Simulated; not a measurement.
What does this script print? It uses the Python package of the program (0.2.0).

Input file `input.yaml`:
```yaml
crystal:
  lattice:
    - [2.2175, -5.615, 0.0]
    - [2.2175, 5.615, 0.0]
    - [0.0, 0.0, 4.182]
  atoms:
    - { symbol: Nd, position: [0.8579, 0.1421, 0.25], spin: 3.9 }
    - { symbol: Nd, position: [0.1421, 0.8579, 0.75], spin: -3.9 }
    - { symbol: Ga, position: [0.5763, 0.4237, 0.25] }
    - { symbol: Ga, position: [0.4237, 0.5763, 0.75] }
magnetization:
  spin_polarized: true
kpoints:
  mp_grid: { grid: [6, 6, 6] }
hamiltonian:
  xc: lda
  hubbard: { sites: [{ species: Nd, l: f, u_eff: 8.0 }], double_counting: amf }
scf:
  occupations: { method: cold, width: 0.15 }
output:
  stress: true
  eigenvalues: true
relax:
  f_tol: 0.01
```

`ndga_convert.py`
```python
# -*- coding: utf-8 -*-
import dft as az

model = az.Calculation.from_yaml("input.yaml")
print(model.to_python())
```

Running `python ndga_convert.py` prints:
```text
(
    az.Lattice.of(((2.2175, -5.615, 0.0), (2.2175, 5.615, 0.0), (0.0, 0.0, 4.182)))
    .atom("Nd", (0.8579, 0.1421, 0.25), moment=3.9)
    .atom("Nd", (0.1421, 0.8579, 0.75), moment=-3.9)
    .atom("Ga", (0.5763, 0.4237, 0.25))
    .atom("Ga", (0.4237, 0.5763, 0.75))
    .calculation()
    .kpoints(6, 6, 6)
    .functional("lda")
    .hubbard(double_counting="amf")
    .hubbard("Nd", "f", u_eff=8.0)
    .spin("collinear")
    .occupations(method="cold", width=0.15)
    .relax(force_tolerance=0.01)
    .stress()
    .band_table(publish=True)
)
```

The input is only written out: it wasn't run, and its settings aren't tested.

(A comment or docstring line of the script was reworded after the run, the code is as it ran.)

Cost: the run behind this (4 atoms in its input) took 0.4 s on one thread of Arm Neoverse V1. The host was shared, so the time is rough. The program was a development build.
